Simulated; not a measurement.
## Why doesn't this TiSiNi calculation finish?

System: TiSiNi, a measured crystal structure (space group Pnma); the cell holds 12 atoms. Source: COD entry 2310665; the sample's temperature and pressure aren't taken into account, and it need not be the stable phase.

Theory: DFT, PBE, PAW, plane waves, scalar-relativistic (development build ahead of 0.2.0).

```yaml
crystal:
  lattice:
    - [6.1484, 0.0, 0.0]
    - [0.0, 3.6698, 0.0]
    - [0.0, 0.0, 7.0173]
  atoms:
    - { symbol: Ni, position: [0.142, 0.25, 0.4391], spin: 2.0 }
    - { symbol: Ni, position: [0.858, 0.75, 0.5609], spin: 2.0 }
    - { symbol: Ni, position: [0.642, 0.25, 0.0609], spin: 2.0 }
    - { symbol: Ni, position: [0.358, 0.75, 0.9391], spin: 2.0 }
    - { symbol: Si, position: [0.7651, 0.25, 0.3771] }
    - { symbol: Si, position: [0.2349, 0.75, 0.6229] }
    - { symbol: Si, position: [0.2651, 0.25, 0.1229] }
    - { symbol: Si, position: [0.7349, 0.75, 0.8771] }
    - { symbol: Ti, position: [0.0212, 0.25, 0.8197], spin: 1.0 }
    - { symbol: Ti, position: [0.9788, 0.75, 0.1803], spin: 1.0 }
    - { symbol: Ti, position: [0.5212, 0.25, 0.6803], spin: 1.0 }
    - { symbol: Ti, position: [0.4788, 0.75, 0.3197], spin: 1.0 }
magnetization:
  spin_polarized: true
hamiltonian:
  xc: pbe
  pseudopotentials: { kind: paw }
basis:
  ecutwfc: 420
kpoints:
  mp_grid: { grid: [4, 6, 3] }
scf:
  occupations: { method: gaussian, width: 0.05 }
  lower_state_search: "off"
  algorithm: density_mixing
  max_iter: 40
  mixing: { algorithm: anderson, ndim: 1, beta: 0.3, preconditioner: none }
output:
  forces: true
  stress: true
```

The starting density is a sum of atomic densities.

Only one magnetic start was run, with no search, so the state need not be the lowest.

It took 7.1 min on 2 threads of Arm Neoverse N1, with other jobs on the host, peak memory 0.75 GiB.

```csv
iteration,Harris–Foulkes energy + 35912 (eV),largest residual (eV),M (μB),absolute moment (μB)
1,0.9162,2.62e+01,1.70,2.60
2,-13.6186,4.45e+02,8.75,9.19
3,-167.0583,6.46e+02,0.14,0.42
4,-132.5661,2.85e+03,2.56,2.63
5,-734.2895,1.96e+03,0.10,0.31
6,-20.5645,8.53e+01,0.36,1.25
8,-101.0706,2.50e+03,1.25,1.30
12,-121.6458,2.80e+03,0.26,0.30
15,-23.3751,1.73e+02,0.03,0.05
19,-44.8209,2.69e+02,0.01,0.01
22,-21.2113,7.78e+01,0.01,0.03
26,-22.7173,1.36e+02,0.00,0.01
29,-751.2411,2.00e+03,0.00,0.00
33,-641.0474,1.76e+03,0.00,0.00
36,-132.4331,2.93e+03,0.00,0.01
37,-759.2328,2.02e+03,0.00,0.00
38,-21.2929,7.20e+01,0.00,0.00
39,-17.8796,1.44e+02,0.00,0.00
40,-84.1107,2.22e+03,0.00,0.00
```

The run ends with: did not converge after 40 iterations: dr2 = 2.22e3 (threshold 1.00e-7), under the density mixer `anderson` [...]

Q: What is going wrong, and which changes make it converge?

A: The residual swings between 7e+01 and 3e+03 eV without settling. The setting at fault is “linear mixing, β 0.3, no preconditioner”: with the default settings (MSR1 mixing, preconditioner Kerker) the same cell converges in 20 iterations, non-magnetic, no gap on the k-mesh. The step is too long for the response of this metal; Kerker's filter doesn't cure it, so long-wavelength sloshing isn't the whole cause. Changes that cure it: mixing history raised to 8 (23 iterations). No help: Kerker preconditioner added (cycles, last residual 3e+00 eV).
